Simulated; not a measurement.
# ZrSeS: energy above lowest point as volume scale varies

Free energy against uniform scaling of the volume at fixed shape and fractions; periodic cell, basis, potentials, k mesh and filling as listed. The results are calculated, by an electronic-structure code.

The cell before it is scaled or strained (space group P3m1, No. 156):
```
CELL_PARAMETERS angstrom
3.75000 0.00000 0.00000
-1.87500 3.24760 0.00000
0.00000 0.00000 6.23480
ATOMIC_POSITIONS crystal
Zr 0.66667 0.33333 0.01251
Se 0.33333 0.66667 0.75338
S 0.00000 0.00000 0.23411
```

Settings of every row: functional r2SCAN; dispersion D4; potentials PAW; wave cutoff 530 eV; density cutoff 2120 eV; k mesh 6x6x4; k shift 0x0x0; occupations fixed; smearing width 0 eV; spin none.

Limits: a layered crystal: even scaling strains the bonds within the layers, so this curve is stiffer than the crystal under pressure; the cell comes from a prototype or a list of computed structures and needn't be the stable phase.

```
row  volume scale  V (Å³/atom)  energy above lowest point (meV/atom)
  1          0.88       22.273                                 108.5
  2          0.92       23.285                                     ?
  3          0.96       24.298                                   7.8
  4             1        25.31                                     0
  5          1.04       26.323                                  13.7
  6          1.08       27.335                                    45
  7          1.12       28.347                                  90.5
```

Question: what energy above lowest point should row 2 give?

Worked fit of energy above lowest point. Take u = (V_r/V)^(2/3) − 1 with V_r = 25.816 Å³ an atom, which is twice the finite (Eulerian) strain; such expansions in the strain, on which the Birch-Murnaghan equation of state is built, carry the rest volume and the bulk modulus. The shown rows have u = 0.10342, 0.04123, 0.01328, -0.01288, -0.0374, -0.06045. Least squares give energy above lowest point = 4.41 − 528.24 × u + 14838 × u² meV/atom; a straight line predicts inner rows, each left out in turn, worse (root mean square 42 against 0.074 meV/atom). The rows lie off it by 0.0, -0.1, 0.0, 0.0, 0.1, -0.1. Its lowest point lies at u = 0.0178, or V = 25.14 Å³ an atom, and the curvature there gives the bulk modulus at fixed shape and fractions, B = (4/9)(1 + u)² E″(u)/V = 87.1 GPa. Letting shape and atoms relax would as a rule lower it, by much in layered, chain or molecular crystals. The withheld row has u = 0.07121, so the fit gives 4.41 − 528.24 × (0.07121) + 14838 × (0.07121)² = 42.0 meV/atom.

The calculation gave 42 meV/atom. The fit meets it to the printed digit.

Cost: 7 timed runs behind this (inputs of 3 atoms) needed 7.5 to 11 s of wall time each (median 8.9 s), on one thread of Arm Neoverse V1. The hosts were shared, and the program was a development build.
